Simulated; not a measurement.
# CdS (Greenockite) (P6_3mc): a series of runs, part 2 of 2

### Step 5. Band structure, PBE, spin-orbit coupling, no magnetisation

input.yaml reads:

```yaml
crystal:
  lattice:
    - [4.15, 0.0, 0.0]
    - [-2.075, 3.5940054257, 0.0]
    - [0.0, 0.0, 6.737]
  atoms:
    - { symbol: Cd, position: [0.6666666667, 0.3333333333, 0.5] }
    - { symbol: Cd, position: [0.3333333333, 0.6666666667, 0.0] }
    - { symbol: S, position: [0.6666666667, 0.3333333333, 0.875] }
    - { symbol: S, position: [0.3333333333, 0.6666666667, 0.375] }
hamiltonian:
  xc: pbe
  pseudopotentials: { kind: paw_fr }
magnetization:
  noncollinear: true
  spin_orbit: true
kpoints:
  mp_grid: { grid: [5, 5, 3] }
  band_path:
    path:
      - [[0.0, 0.0, 0.0], [0.5, 0.0, 0.0], [0.3333333333, 0.3333333333, 0.0], [0.0, 0.0, 0.0], [0.0, 0.0, 0.5], [0.5, 0.0, 0.5], [0.3333333333, 0.3333333333, 0.5], [0.0, 0.0, 0.5]]
      - [[0.5, 0.0, 0.5], [0.5, 0.0, 0.0]]
      - [[0.3333333333, 0.3333333333, 0.0], [0.3333333333, 0.3333333333, 0.5]]
    npoints: 14
scf:
  occupations: { method: fermi_dirac, width: 0.05 }
  n_extra_bands: 10
output:
  forces: true
  stress: true
  eigenvalues: true
  fatbands: true
  write_density: true
  write_potential: true
  elf: true
  volumetric_format: npy
```

Potentials or basis: built-in PAW.

The run is started by

```sh
$ dft run input.yaml --threads 2 --pin off --max-ram 5632MiB --backend cpu --events-out ev --progress --plain --runs-dir out
```

The program printed:

```text
Warning: RAYON_NUM_THREADS=2 ignored (pool sized by the plan → 2); use --threads N
scf.n_extra_bands = 10 over 52 filled bands (N_el = 52.0): the run solves 62 bands
Engine: dft, x86_64-unknown-linux-gnu
Pseudopotentials: kind: paw_fr
Pseudopotential: Cd, paw_fr, valence charge 20, recommended cutoff 420 eV (normal), Cd.paw#standard-fr
Pseudopotential: S, paw_fr, valence charge 6, recommended cutoff 420 eV (normal), S.paw#standard-fr
Functional definition: PBE
  parameter kappa = 0.804
  parameter beta = 0.06672455060314922
  exchange = pbe_x(kappa = kappa, mu = beta*pi^2/3)
  correlation = pbe_c(beta = beta)
non-collinear run that drives no moment, with spin-orbit: no starting moment large enough to seed its density (crystal.atoms[].spin), no starting occupations that ask for one, no magnetisation constraint and no magnetic field, so the semilocal B_xc is pinned to zero
Crystal: 4 atoms, lattice volume = 100.483 Å³
Basis set: ecut = 420 eV, 1973 PW (Γ), exchange–correlation on 60×60×96 points (8 copies of the dense FFT grid, shifted against one another)
Bands: 62, of which v1, the nominal top of the filled ones, is band 52 counted from 1 (51 counted from 0)
Symmetry: 12 space group operations + 12 with time reversal
Magnetic group: BNS 186.204 (UNI 1434), of the structure as read, at distance tolerance 4.6e-5 Å
k-points: 10 of 75 (time reversal used)
Projection manifold: j_resolved (fully-relativistic pseudo-atomic orbitals)
Non-local potential: Cd, projectors of the file, l = 0: 3, l = 1: 4, l = 2: 4, l = 3: 2
Non-local potential: S, projectors of the file, l = 0: 2, l = 1: 4, l = 2: 4
PAW form: soft (Blöchl's): semilocal exchange-correlation on the pseudo side does not see the compensation charge
PAW one-centre angular grid: Cd, 590 points (default); XC on 64 Gauss nodes
PAW one-centre angular grid: S, 110 points (default); XC on 64 Gauss nodes
Initial density: superposition of atomic densities (chi_scale 0.1, normalization cell, long waves kept (reshape's long-wave potential 0.00 eV rms))
Initial wavefunctions: pseudopotential atomic-orbital guess
Functional: x = pbe(κ = 0.804, μ = 0.2195149727645171), c = pbe(β = 0.06672455060314922)
SCF iter   1: F=—  HF=-18321.184784 eV  |F-HF|=—  |Δ(HF+E_count)|=         —  Δρ=2.95e-2  dr2=7.51e-1  dr2_m=0.00e0 (ungated)  ethr=3.10e-3  |M|=0.00e0 ∫|m|=0.00e0 μB  |m|>n=0.0e0 m-floor=0.0e0 τ_xc=0.0e0  β_m=0.30  ⟨swp⟩=8.7  Hψ=3052  notcnv=0  defer=2
preconditioner: auto → Resta (q_TF=auto, 2.445 Å⁻¹)  ε∞=4.7  [insulator: Δε(μ)=1.394 eV  Ē_g=11.489 eV  σ=0.050 eV  W_gap=1.00  n_scr=22 (ndim 8)  ℏωp=22.2 eV  f_vac=0.075  D(μ)=0.00/eV (n_scr^D=0)  ε∞_Penn≈4.7]
spin=Noncollinear: Resta preconditioning applied to the charge; magnetization (m_x, m_y, m_z) channels mix plain (no charge-response kernel on spin).
SCF iter   2: F=—  HF=-18321.065701 eV  |F-HF|=—  |Δ(HF+E_count)|=   1.19e-1  Δρ=1.94e-2  dr2=3.34e-1  dr2_m=0.00e0 (ungated)  ethr=1.44e-3  |M|=0.00e0 ∫|m|=0.00e0 μB  |m|>n=0.0e0 m-floor=0.0e0 τ_xc=0.0e0  β_m=0.57  ⟨swp⟩=1.1  Hψ=722  notcnv=0  defer=14
SCF iter   3: F=—  HF=-18321.011431 eV  |F-HF|=—  |Δ(HF+E_count)|=   5.43e-2  Δρ=4.66e-3  dr2=2.16e-2  dr2_m=0.00e0 (ungated)  ethr=6.42e-4  |M|=0.00e0 ∫|m|=0.00e0 μB  |m|>n=0.0e0 m-floor=0.0e0 τ_xc=0.0e0  β_m=0.73  ⟨swp⟩=3.0  Hψ=990  notcnv=0  defer=44
SCF iter   4: F=—  HF=-18321.016006 eV  |F-HF|=—  |Δ(HF+E_count)|=   4.57e-3  Δρ=9.74e-4  dr2=1.13e-3  dr2_m=0.00e0 (ungated)  ethr=4.15e-5  |M|=0.00e0 ∫|m|=0.00e0 μB  |m|>n=0.0e0 m-floor=0.0e0 τ_xc=0.0e0  β_m=0.87  ⟨swp⟩=2.0  Hψ=752  notcnv=0  defer=44
SCF iter   5: F=—  HF=-18321.017756 eV  |F-HF|=—  |Δ(HF+E_count)|=   1.75e-3  Δρ=4.45e-4  dr2=1.93e-4  dr2_m=0.00e0 (ungated)  ethr=2.17e-6  |M|=0.00e0 ∫|m|=0.00e0 μB  |m|>n=0.0e0 m-floor=0.0e0 τ_xc=0.0e0  β_m=0.92  ⟨swp⟩=2.0  Hψ=930  notcnv=0  defer=44
SCF iter   6: F=—  HF=-18321.017896 eV  |F-HF|=—  |Δ(HF+E_count)|=   1.40e-4  Δρ=1.41e-4  dr2=2.83e-5  dr2_m=0.00e0 (ungated)  ethr=3.70e-7  |M|=0.00e0 ∫|m|=0.00e0 μB  |m|>n=0.0e0 m-floor=0.0e0 τ_xc=0.0e0  β_m=0.94  ⟨swp⟩=2.0  Hψ=968  notcnv=0  defer=44
SCF iter   7: F=—  HF=-18321.017817 eV  |F-HF|=—  |Δ(HF+E_count)|=   7.92e-5  Δρ=3.05e-5  dr2=1.49e-6  dr2_m=0.00e0 (ungated)  ethr=5.44e-8  |M|=0.00e0 ∫|m|=0.00e0 μB  |m|>n=0.0e0 m-floor=0.0e0 τ_xc=0.0e0  β_m=0.97  ⟨swp⟩=2.0  Hψ=953  notcnv=0  defer=44
SCF iter   8: F=-18321.017823 eV  HF=-18321.017823 eV  |F-HF|=2.05e-7  |Δ(HF+E_count)|=   5.78e-6  Δρ=6.37e-6  dr2=7.30e-8  dr2_m=0.00e0 (ungated)  ethr=1.92e-10  |M|=0.00e0 ∫|m|=0.00e0 μB  |m|>n=0.0e0 m-floor=0.0e0 τ_xc=0.0e0  ⟨swp⟩=12.1  Hψ=4381  notcnv=0
SCF 1 converged in 8 iterations: F = -18321.017823 eV  dr2 = 7.30e-8
NSCF: frozen V_eff on 129 k-points
SCF converged after 8 iterations
Magnetization: |M| = 0.0000 μB,  M = (+0.0000, +0.0000, +0.0000) μB
Absolute magnetization: 0.0000 μB (∫|m|)
  site 0: m = (+0.0000, +0.0000, +0.0000) μB, |m| = 0.0000 μB  (R = 1.04 Å)
  site 1: m = (+0.0000, +0.0000, +0.0000) μB, |m| = 0.0000 μB  (R = 1.04 Å)
  site 2: m = (+0.0000, +0.0000, +0.0000) μB, |m| = 0.0000 μB  (R = 1.04 Å)
  site 3: m = (+0.0000, +0.0000, +0.0000) μB, |m| = 0.0000 μB  (R = 1.04 Å)
Free energy (F): -18321.017823 eV
Harris-Foulkes:  -18321.017823 eV  (|F-HF|=2.05e-7)
Internal energy: -18321.017822 eV  (E = F + TS)
E sigma→0 (E₀):  -18321.017823 eV
Entropy (-TS):   -0.000000 eV (-0.000 meV/atom)
Fermi energy:    7.359110 eV
--- Per-component energies (eV) ---
  E_band       = -1022.173233
  E_kinetic    = 1223.731313
  E_local      = -8069.412716  (includes V_loc(G=0)·N_el)
  E_nonlocal   = 120.633851
  E_hartree    = 3705.007073
  E_xc         = -547.812790
  E_vxc        = -618.258663  (∫ρ·V_xc dr)
  E_paw        = -9370.772359  (= ΣΔE_a)
  E_vpaw       = -1088.876971  (= ΣTr[D̂ρ^β])
  E_aug_tail   = 0.000032  (compensation charges beyond the density's cutoff)
  E_ewald      = -5382.392226
  E_smearing   = -0.000000  (= −TS)
  E_closure    = -0.000000  (closes the sum)
  Σ components = -18321.017823   (vs F -18321.017823, Δ=0.00e0)
--- Forces (eV/Å), atoms counted from 1 ---
  atom   1  Cd     0.00000000    -0.00000000    -0.06474123
  atom   2  Cd     0.00000000     0.00000000    -0.06474123
  atom   3  S      0.00000000    -0.00000000     0.06470362
  atom   4  S      0.00000000     0.00000000     0.06470362
  max |Σ_I F_I| component: 7.52e-5 eV/Å
--- Stress (GPa, compression-positive) ---
        1.835893       0.000000      -0.000000
        0.000000       1.835893       0.000000
       -0.000000       0.000000       2.423985
  P = ⅓ Tr σ = 2.0319 GPa (20.319 kbar)
--- Band table (eV; the first three rows and the last of 10) ---
  k-point 0: bands = ["-94.5104", "-94.5104", "-94.5104", "-94.5104", "-59.6297", "-59.6297", "-59.6295", "-59.6295", "-53.8133", "-53.8133", "-53.8132", "-53.8132", "-53.8130", "-53.8130", "-53.8127", "-53.8127", "-5.5570", "-5.5570", "-5.1318", "-5.1318", "-1.1984", "-1.1984", "-1.1911", "-1.1911", "-1.1377", "-1.1377", "-0.7899", "-0.7899", "-0.6761", "-0.6761", "-0.5144", "-0.5144", "-0.3717", "-0.3717", "-0.3614", "-0.3614", "-0.2104", "-0.2104", "0.0822", "0.0822", "2.4064", "2.4064", "5.9589", "5.9589", "5.9999", "5.9999", "6.6810", "6.6810", "6.7351", "6.7351", "6.7515", "6.7515", "7.9306", "7.9306", "9.5234", "9.5234", "12.9757", "12.9757", "13.3207", "13.3207", "13.5802", "13.5802"]
  k-point 1: bands = ["-94.5104", "-94.5104", "-94.5104", "-94.5104", "-59.6297", "-59.6297", "-59.6296", "-59.6296", "-53.8131", "-53.8131", "-53.8131", "-53.8131", "-53.8131", "-53.8131", "-53.8129", "-53.8129", "-5.4482", "-5.4482", "-5.2345", "-5.2345", "-1.1858", "-1.1858", "-1.1556", "-1.1556", "-1.1238", "-1.1238", "-0.9194", "-0.9194", "-0.6390", "-0.6390", "-0.5381", "-0.5381", "-0.3476", "-0.3476", "-0.3219", "-0.3219", "-0.2466", "-0.2466", "-0.2084", "-0.2084", "3.4010", "3.4010", "5.2370", "5.2370", "6.1386", "6.1386", "6.1795", "6.1795", "6.5196", "6.5196", "6.5548", "6.5548", "9.1553", "9.1553", "9.6285", "9.6285", "12.8079", "12.8079", "13.2527", "13.2527", "13.4336", "13.4336"]
  k-point 2: bands = ["-94.5104", "-94.5104", "-94.5104", "-94.5104", "-59.6297", "-59.6297", "-59.6296", "-59.6296", "-53.8133", "-53.8133", "-53.8132", "-53.8132", "-53.8132", "-53.8132", "-53.8128", "-53.8128", "-5.4285", "-5.4283", "-5.0802", "-5.0778", "-1.1969", "-1.1544", "-1.1336", "-1.0961", "-1.0716", "-1.0627", "-0.8979", "-0.6493", "-0.6186", "-0.6055", "-0.5005", "-0.4623", "-0.3728", "-0.3490", "-0.3451", "-0.3268", "-0.2316", "-0.2183", "0.0675", "0.2105", "2.6437", "2.6666", "4.7291", "4.7562", "5.2400", "5.2643", "5.5574", "5.5648", "6.3813", "6.4201", "6.4776", "6.4993", "9.3276", "9.3425", "10.5627", "10.5664", "12.3270", "12.3365", "13.3116", "13.3814", "13.6133", "13.6569"]
  k-point 9: bands = ["-94.5104", "-94.5104", "-94.5104", "-94.5104", "-59.6298", "-59.6297", "-59.6297", "-59.6297", "-53.8136", "-53.8135", "-53.8135", "-53.8135", "-53.8131", "-53.8131", "-53.8130", "-53.8130", "-5.0746", "-5.0743", "-5.0337", "-5.0327", "-1.1246", "-1.1029", "-1.0134", "-1.0116", "-0.9296", "-0.8745", "-0.7772", "-0.7152", "-0.4687", "-0.4582", "-0.4090", "-0.3763", "-0.3147", "-0.2928", "-0.2489", "-0.2231", "0.0424", "0.0742", "0.1818", "0.2408", "2.6981", "2.7027", "2.9130", "2.9215", "4.3340", "4.3367", "5.0104", "5.0164", "5.2157", "5.2478", "5.6417", "5.6479", "10.7485", "10.7521", "11.3393", "11.3456", "12.4415", "12.4482", "12.4646", "12.4998", "13.1754", "13.2422"]
```

Wall time 1.9 min (2 threads of Intel Xeon at 2.50GHz (Skylake/Cascade Lake), shared host); peak memory 1 GiB.

What came out:

```yaml
Free_energy: -18321.0178 eV
Pressure: 2.0 GPa
Largest_force: 0.065 eV/Å
Band_gap_on_the_k_mesh: 1.18 eV, direct
Band_gap_along_the_path: 1.18 eV, direct
```

Forces in eV/Å, atoms in the order of the input:
```
Cd   0.000  0.000 -0.065
Cd   0.000  0.000 -0.065
S    0.000  0.000  0.065
S    0.000  0.000  0.065
```

Stress tensor (GPa, compression positive):
```
1.84 0.00 0.00
0.00 1.84 0.00
0.00 0.00 2.42
```

Levels at the corners of the path, in eV from the valence-band top:
| point | band 50 | band 51 | band 52 | band 53 | band 54 | band 55 |
| --- | --- | --- | --- | --- | --- | --- |
| Γ | -0.02 | 0.00 | 0.00 | 1.18 | 1.18 | 2.77 |
| M | -1.30 | -0.74 | -0.74 | 3.68 | 3.68 | 3.87 |
| K | -1.81 | -1.60 | -1.60 | 4.63 | 4.63 | 5.02 |
| Γ | -0.02 | 0.00 | 0.00 | 1.18 | 1.18 | 2.77 |
| A | -0.39 | -0.39 | -0.39 | 2.82 | 2.82 | 2.82 |
| L | -1.31 | -1.31 | -1.31 | 3.46 | 3.46 | 3.46 |
| H | -1.12 | -1.11 | -1.11 | 4.35 | 4.35 | 4.39 |
| A | -0.39 | -0.39 | -0.39 | 2.82 | 2.82 | 2.82 |
| L | -1.31 | -1.31 | -1.31 | 3.46 | 3.46 | 3.46 |
| M | -1.30 | -0.74 | -0.74 | 3.68 | 3.68 | 3.87 |
| K | -1.81 | -1.60 | -1.60 | 4.63 | 4.63 | 5.02 |
| H | -1.12 | -1.11 | -1.11 | 4.35 | 4.35 | 4.39 |

### Step 6. Overview

```tsv
task	level	spin	k mesh	smearing	points for each segment of the path	atoms under strain	gap on the mesh (eV)	pressure (GPa)	largest force (eV/Å)
band structure	revPBE	off	7 × 7 × 4	fermi-dirac 0.05 eV	14	-	1.33	3.7	0.07
band structure	BLYP	off	7 × 7 × 4	fermi-dirac 0.05 eV	14	-	1.14	5.3	0.07
elastic constants	PBEsol	off	5 × 5 × 3	fixed	-	clamped	1.05	-1.0	0.06
band structure	PBE	SOC, no magnetisation	5 × 5 × 3	fermi-dirac 0.05 eV	14	-	1.18	2.0	0.06
```

Alike in all rows: potentials or basis built-in PAW; cell as given; cutoff (eV) 420.

On the cell as given the gap runs from 1.05 eV (PBEsol) to 1.33 eV (revPBE); the meshes differ, which moves gaps too. The pressure there spans -1.0 GPa (PBEsol) to 5.3 GPa (BLYP); a positive pressure means that this level wants a larger cell, a negative one a smaller.

Caveats: the PAW data sets come from PBE, with cores solved anew for the run's functional, which leaves a small shift of forces and pressure (some runs); odd divisions of the mesh miss points on the zone boundary, where band edges often lie, so the gap on the mesh can be too wide (some runs).

Absolute energies hang on the potentials; compare differences alone.

### Step 7. Against experiment

Step 2. A measured gap of CdS is 2.5809 eV (quoted in “Isotope dependence of band-gap energy”, 2008, arxiv:0807.2152); the calculated 1.33 eV misses it by -1.25 eV. Spin-orbit coupling on Cd is left out. The value is that of revPBE, without temperature or zero-point motion. Semilocal functionals fall short of measured gaps as a rule.

Step 3. Against the measured gap of CdS, 2.5809 eV (quoted in “Isotope dependence of band-gap energy”, 2008, arxiv:0807.2152), the calculated 1.14 eV is off by -1.44 eV. So large a miss can be the level of theory's own, or it may mean another phase, state or a wrong row. Spin-orbit coupling on Cd is left out. The value is that of BLYP, without temperature or zero-point motion. Semilocal functionals fall short of measured gaps as a rule.

Step 4. A measured gap of CdS is 2.5809 eV (quoted in “Isotope dependence of band-gap energy”, 2008, arxiv:0807.2152); the calculated 1.05 eV misses it by -1.53 eV. So large a miss can be the level of theory's own, or it may mean another phase, state or a wrong row. Spin-orbit coupling on Cd is left out. The value is that of PBEsol, without temperature or zero-point motion. Semilocal functionals fall short of measured gaps as a rule.

Step 5. A measured gap of CdS is 2.5809 eV (quoted in “Isotope dependence of band-gap energy”, 2008, arxiv:0807.2152); the calculated 1.18 eV misses it by -1.40 eV. So large a miss can be the level of theory's own, or it may mean another phase, state or a wrong row. The value is that of PBE, without temperature or zero-point motion. Semilocal functionals fall short of measured gaps as a rule.
